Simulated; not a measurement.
**AlGaP2 (P-4m2)**

Method: DFT PBE, scalar-relativistic, plane waves, PAW.

Cutoff 420 eV; k points 8×8×6 on the computed 4-atom cell (Γ-centred); Gaussian smearing, width 0.02 eV; no spin polarisation.

The structure is relaxed at this level of theory with its symmetry kept. Whether it is the stable form of this composition wasn't checked.

```xyz
4
Lattice="3.8961 0.0000 0.0000 0.0000 3.8961 0.0000 0.0000 0.0000 5.5020" Properties=species:S:1:pos:R:3 pbc="T T T"
Al    1.9480    1.9480    2.7510
Ga    0.0000    0.0000    0.0000
P     0.0000    1.9480    1.3819
P     1.9480    0.0000    4.1201
```

- Space group: P-4m2 (No. 115)
- Volume per atom: 140.9 bohr³
- Formation energy from the elements' standard states (uncorrected): -0.530 eV/atom
- Kohn–Sham band gap: 1.63 eV, indirect from Γ to (0.464, 0.464, 0.000)
- Löwdin character of the top 1 eV of the valence band: P 3p 78 %, Ga 4p 11 %, Al 3p 8 %
- Löwdin character of the lowest 1 eV of the conduction band: P 3p 19 %, Al 3p 18 %, Ga 4s 17 %, Ga 4p 17 %, P 3s 14 %, unprojected 13 %
- Electron masses at the edge by Cartesian direction of the standard setting (m_e; degenerate bands sorted by energy; no spin-orbit coupling): x: 0.46; y: 0.46; z: 0.36
- Hole masses at the edge by Cartesian direction of the standard setting (m_e; degenerate bands sorted by energy; no spin-orbit coupling): x: 3.9, 0.11; y: 3.9, 0.11; z: 0.48, 0.48
- Bulk modulus: 80 GPa
- Its pressure derivative: 4.3
- Electronic dielectric constant xx, yy, zz of the standard setting (independent particles): 9.9, 9.9, 9.9
- Bader charges (e): Al (1 in the cell) 2.09, Ga (1 in the cell) 0.84, P (2 in the cell) -1.47

Cost: 14 of the runs behind this took 1.9 s to 2.2 min of wall time each (median 29 s), on one thread of AMD EPYC 9R45 (Zen 5) or Arm Neoverse V2 (where recorded). Among them: PBE cell relaxation, 13 s; PBE fixed-volume relaxation (7 runs), 26 to 31 s each; PBE single point, 87 s. Each time covers all that its run computed. Some hosts were shared, so the times are rough. The program was a development build.
